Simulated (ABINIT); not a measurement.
# TaS2 (R3m) in ABINIT: convergence with k mesh

Aim: find how far k mesh must go before the results for TaS2 settle, at PBE. This setting moves, with any that are tied to it; all else stays.

All numbers are computed with ABINIT 10.8.3 (patched build); they aren't measurements. Logs are shortened: lines on timing, memory, paths and dates and some standing lists are left out, and cuts for length are marked. The log counts tension as positive stress, the text compression.

## 1. The structure

Symmetry: R3m, No. 160, trigonal system. Conventional cell: a = 3.338 Å, b = 3.338 Å, c = 18.985 Å, α = 90.00°, β = 90.00°, γ = 120.00°. Ta (site symmetry 3m) is surrounded by 6 S at 2.47 Å. S (site symmetry 3m) is surrounded by 3 Ta at 2.47 Å. Around S (site symmetry 3m) lie 3 Ta at 2.47 Å.

Measurements of this composition are mostly on another form, of space group No. 194.

## 2. With k mesh 2 × 2 × 2

File run.abi:

```
# Pseudopotentials
pp_dirpath "./"
pseudos "Ta.GGA_PBE-JTH.xml, S.GGA_PBE-JTH.xml"

# Structure
acell 6.6152904436 6.6152904436 6.6152904436 Angstrom
rprim
     0.2522660237     0.1456458567     0.9566342758
    -0.2522660237     0.1456458567     0.9566342758
     0.0000000000    -0.2912917134     0.9566342758
ntypat 2
znucl 73 16
natom 3
typat 1 2 2
xred
     0.1667489900     0.1667489900     0.1667489900
     0.4184459300     0.4184459300     0.4184459300
     0.5818050800     0.5818050800     0.5818050800

# Plane-wave basis
ecut 544.227725 eV
pawecutdg 40.0
pawxcdev 0

# k points
kptopt 1
ngkpt 2 2 2
nshiftk 1
shiftk 0.0 0.0 0.0

# Exchange and correlation
ixc 11

# Bands and occupations
nband 17
occopt 4
tsmear 0.1 eV

# SCF cycle
nstep 100
tolvrs 1.0e-9

# Output
iomode 3
prtwf 0
prtden 0
prteig 0
prtebands 0
enunit 2
```

Potentials or basis: JTH PAW PBE v2.0.

Started as:

```console
abinit run.abi > log 2>&1
```

run.abo:

```text
.Version 10.8.3 of ABINIT
 Symmetries : space group R3 m (#160); Bravais hR (rhombohedral)
================================================================================
 Values of the parameters that define the memory need of the present run
     intxc =       0    ionmov =       0      iscf =      17    lmnmax =      18
     lnmax =       6     mgfft =      54  mpssoang =       3    mqgrid =    3001
     natom =       3  nloc_mem =       2    nspden =       1   nspinor =       1
    nsppol =       1      nsym =       6    n1xccc =       1    ntypat =       2
    occopt =       4   xclevel =       2
       mpw =         888          nfft =      157464          nkpt =           4
 PAW method is used; the additional fine FFT grid is defined by:
   mgfftf=        72    nfftf =    373248
================================================================================
================================================================================

--------------------------------------------------------------------------------
------------- Echo of variables that govern the present computation ------------
--------------------------------------------------------------------------------
 -outvars: echo values of preprocessed input variables --------
            acell      1.2501087182E+01  1.2501087182E+01  1.2501087182E+01 Bohr
              amu      1.80947900E+02  3.20660000E+01
             ecut      2.00000000E+01 Hartree
           enunit           2
              ixc          11
         kptrlatt        2    0    0      0    2    0      0    0    2
          kptrlen      1.26143982E+01
            natom           3
            nband          17
            ngfft          54      54      54
          ngfftdg          72      72      72
             nkpt           4
            nstep         100
             nsym           6
           ntypat           2
           occopt           4
        pawecutdg      4.00000000E+01 Hartree
[... 210 lines left out ...]
local_psp           : -4.38000011742004E+01
PAW spherical_terms : -1.20450968888832E+01
internal            : -7.97033698319001E+01
'-kT*entropy'       : -3.40191887900831E-04
total_energy        : -7.97037100237880E+01
total_energy_eV     : -2.16884843869496E+03
...

--- !EnergyTermsDC
iteration_state     : {dtset: 1, }
comment             : '"Double-counting" decomposition of free energy'
band_energy         : -1.26883780532188E+01
Ewald energy        : -5.17892256994114E+01
psp_core            :  5.05939003670710E+00
xc_dc               : -2.73992608433536E+01
PAW spherical_terms :  7.11410522049399E+00
internal            : -7.97033693387827E+01
'-kT*entropy'       : -3.40191887900831E-04
total_energy_dc     : -7.97037095306706E+01
total_energy_dc_eV  : -2.16884842527656E+03
...

--- !EnergyTermsWithPAWCore
iteration_state     : {dtset: 1, }
comment             : 'Components of total free energy, including PAW core contributions'
Total energy        : -1.64033945200806E+04
Total energy DC     : -1.64033945195875E+04
Total energy (eV)   : -4.46359104031122E+05
Total energy DC (eV): -4.46359104017703E+05
...

 Cartesian components of stress tensor (hartree/bohr^3)
  sigma(1 1)= -1.73193101E-04  sigma(3 2)=  0.00000000E+00
  sigma(2 2)= -1.73193103E-04  sigma(3 1)=  0.00000000E+00
  sigma(3 3)=  1.08094924E-05  sigma(2 1)=  0.00000000E+00

-Cartesian components of stress tensor (GPa)         [Pressure=  3.2910E+00 GPa]
- sigma(1 1)= -5.09551695E+00  sigma(3 2)=  0.00000000E+00
- sigma(2 2)= -5.09551700E+00  sigma(3 1)=  0.00000000E+00
- sigma(3 3)=  3.18026247E-01  sigma(2 1)=  0.00000000E+00

== END DATASET(S) ==============================================================
================================================================================

 -outvars: echo values of variables after computation  --------
            acell      1.2501087182E+01  1.2501087182E+01  1.2501087182E+01 Bohr
           etotal     -7.9703709531E+01
            fcart     -3.8882189160E-19  2.7777963774E-19 -1.3330273800E-03
                       1.5771696001E-18  7.9427242434E-19  5.9773838967E-03
                      -1.1883477085E-18 -1.0720520621E-18 -4.6443565168E-03
            rprim      2.5226602370E-01  1.4564585670E-01  9.5663427580E-01
                      -2.5226602370E-01  1.4564585670E-01  9.5663427580E-01
                       0.0000000000E+00 -2.9129171340E-01  9.5663427580E-01
           strten     -1.7319310100E-04 -1.7319310256E-04  1.0809492416E-05
                       0.0000000000E+00  0.0000000000E+00  0.0000000000E+00
           xangst      2.3609353868E-17 -1.2989732925E-17  3.1657697197E+00
                      -1.4069704307E-16 -1.6630708925E-17  7.9442967211E+00
                       2.2735011999E-17  3.1342417790E-16  1.1045709512E+01
             xred      1.6674899000E-01  1.6674899000E-01  1.6674899000E-01
                       4.1844593000E-01  4.1844593000E-01  4.1844593000E-01
                       5.8180508000E-01  5.8180508000E-01  5.8180508000E-01
 Calculation completed.
```

It took 17 s on 1 thread of Arm Neoverse V1, shared host; peak memory 0.22 GiB.

Results:

| Property | Result |
| --- | --- |
| Free energy | -2168.8484 eV |
| Pressure | 3.3 GPa |
| Largest force | 0.307 eV/Å |
| Band gap on the k mesh | none (metal or under the smearing width) |
| Valence electrons inside the program's atomic spheres | Ta 10.56; S 3.63 |

## 3. With k mesh 3 × 3 × 3

run.abi, as its differences from that of step 2:

```diff
@@ -26,3 +26,3 @@
 kptopt 1
-ngkpt 2 2 2
+ngkpt 3 3 3
 nshiftk 1
```

Potentials or basis: JTH PAW PBE v2.0.

Started as:

```console
abinit run.abi > log 2>&1
```

Run time: 29 s. Hardware: 1 thread of Arm Neoverse V1, shared host; peak memory 0.22 GiB.

The run converged. Its results:

* Free energy: -2169.6997 eV
* Pressure: 1.3 GPa
* Largest force: 0.061 eV/Å
* Band gap on the k mesh: none (metal or under the smearing width)
* Valence electrons inside the program's atomic spheres: Ta 10.56; S 3.61

## 4. With k mesh 4 × 4 × 4

run.abi, as its differences from that of step 3:

```diff
@@ -26,3 +26,3 @@
 kptopt 1
-ngkpt 3 3 3
+ngkpt 4 4 4
 nshiftk 1
```

Started as:

```console
abinit run.abi > log 2>&1
```

Run time: 51 s. Hardware: 1 thread of Arm Neoverse V1, shared host; peak memory 0.23 GiB.

It converged, with:

```
Free energy                                           : -2169.5798 eV
Pressure                                              : 1.7 GPa
Largest force                                         : 0.342 eV/Å
Band gap on the k mesh                                : none (metal or under the smearing width)
Valence electrons inside the program's atomic spheres : Ta 10.55; S 3.61
```

## 5. With k mesh 5 × 5 × 5

run.abi, as its differences from that of step 4:

```diff
@@ -26,3 +26,3 @@
 kptopt 1
-ngkpt 4 4 4
+ngkpt 5 5 5
 nshiftk 1
```

Started as:

```console
abinit run.abi > log 2>&1
```

It took 80 s on 1 thread of Arm Neoverse V1, shared host; peak memory 0.23 GiB.

Results (log left out):

| Item | Value |
| --- | --- |
| Free energy | -2169.7217 eV |
| Pressure | 1.1 GPa |
| Largest force | 0.116 eV/Å |
| Band gap on the k mesh | none (metal or under the smearing width) |
| Valence electrons inside the program's atomic spheres | Ta 10.55; S 3.61 |

## 6. With k mesh 7 × 7 × 7

run.abi, as its differences from that of step 5:

```diff
@@ -26,3 +26,3 @@
 kptopt 1
-ngkpt 5 5 5
+ngkpt 7 7 7
 nshiftk 1
```

Potentials or basis: JTH PAW PBE v2.0.

Started as:

```console
abinit run.abi > log 2>&1
```

Wall time 2.9 min (1 thread of Arm Neoverse V1, shared host); peak memory 0.26 GiB.

It converged, with:

```yaml
Free_energy: -2169.6929 eV
Pressure: 1.2 GPa
Largest_force: 0.194 eV/Å
Band_gap_on_the_k_mesh: none (metal or under the smearing width)
Valence_electrons_inside_the_program's_atomic_spheres: Ta 10.55; S 3.61
```

## 7. With k mesh 8 × 8 × 8

run.abi, as its differences from that of step 6:

```diff
@@ -26,3 +26,3 @@
 kptopt 1
-ngkpt 7 7 7
+ngkpt 8 8 8
 nshiftk 1
```

Started as:

```console
abinit run.abi > log 2>&1
```

Run time: 4.2 min. Hardware: 1 thread of Arm Neoverse V1, shared host; peak memory 0.28 GiB.

It converged, with:

```
Free energy                                           : -2169.6790 eV
Pressure                                              : 1.3 GPa
Largest force                                         : 0.172 eV/Å
Band gap on the k mesh                                : none (metal or under the smearing width)
Valence electrons inside the program's atomic spheres : Ta 10.54; S 3.61
```

## 8. With k mesh 9 × 9 × 9

run.abi, as its differences from that of step 7:

```diff
@@ -26,3 +26,3 @@
 kptopt 1
-ngkpt 8 8 8
+ngkpt 9 9 9
 nshiftk 1
```

Started as:

```console
abinit run.abi > log 2>&1
```

Wall time 5.6 min (1 thread of Arm Neoverse V1, shared host); peak memory 0.3 GiB.

The run converged. Its results:

```
Free energy                                           : -2169.6889 eV
Pressure                                              : 1.2 GPa
Largest force                                         : 0.188 eV/Å
Band gap on the k mesh                                : none (metal or under the smearing width)
Valence electrons inside the program's atomic spheres : Ta 10.55; S 3.61
```

## 9. With k mesh 11 × 11 × 11

run.abi, as its differences from that of step 8:

```diff
@@ -26,3 +26,3 @@
 kptopt 1
-ngkpt 9 9 9
+ngkpt 11 11 11
 nshiftk 1
```

Potentials or basis: JTH PAW PBE v2.0.

Started as:

```console
abinit run.abi > log 2>&1
```

Wall time 10 min (1 thread of Arm Neoverse V1, shared host); peak memory 0.36 GiB.

It converged, with:

```yaml
Free_energy: -2169.6891 eV
Pressure: 1.3 GPa
Largest_force: 0.186 eV/Å
Band_gap_on_the_k_mesh: none (metal or under the smearing width)
Valence_electrons_inside_the_program's_atomic_spheres: Ta 10.55; S 3.61
```

## 10. With k mesh 14 × 14 × 14

run.abi, as its differences from that of step 9:

```diff
@@ -26,3 +26,3 @@
 kptopt 1
-ngkpt 11 11 11
+ngkpt 14 14 14
 nshiftk 1
```

Started as:

```console
abinit run.abi > log 2>&1
```

Run time: 19 min. Hardware: 1 thread of Arm Neoverse V1, shared host; peak memory 0.49 GiB.

The run converged. Its results:

* Free energy: -2169.6883 eV
* Pressure: 1.3 GPa
* Largest force: 0.189 eV/Å
* Band gap on the k mesh: none (metal or under the smearing width)
* Valence electrons inside the program's atomic spheres: Ta 10.55; S 3.61

## 11. The series at a glance

| k mesh | energy less the tightest run (meV/atom) | pressure (GPa) | largest force (eV/Å) | SCF cycles | CPU time (s) | peak memory (GiB) |
| --- | --- | --- | --- | --- | --- | --- |
| 2 × 2 × 2 | 279.95 | 3.29 | 0.307 | 16 | 17 | 0.22 |
| 3 × 3 × 3 | -3.80 | 1.31 | 0.061 | 15 | 29 | 0.22 |
| 4 × 4 × 4 | 36.16 | 1.75 | 0.342 | 15 | 51 | 0.23 |
| 5 × 5 × 5 | -11.13 | 1.13 | 0.116 | 15 | 80 | 0.23 |
| 7 × 7 × 7 | -1.55 | 1.19 | 0.194 | 15 | 180 | 0.26 |
| 8 × 8 × 8 | 3.11 | 1.32 | 0.172 | 15 | 250 | 0.28 |
| 9 × 9 × 9 | -0.22 | 1.24 | 0.188 | 15 | 340 | 0.3 |
| 11 × 11 × 11 | -0.28 | 1.26 | 0.186 | 16 | 610 | 0.36 |
| 14 × 14 × 14 | 0.00 | 1.27 | 0.189 | 15 | 1100 | 0.49 |

Against the tightest run, the energy stays within 1 meV/atom from 9 × 9 × 9 on; the pressure stays within 0.1 GPa from 7 × 7 × 7 on; the largest force stays within 0.005 eV/Å from 9 × 9 × 9 on. Meshes of other sizes hit other points, so gaps and Fermi surfaces needn't settle smoothly. The tightest run that finished is the yardstick and may itself not be fully converged.
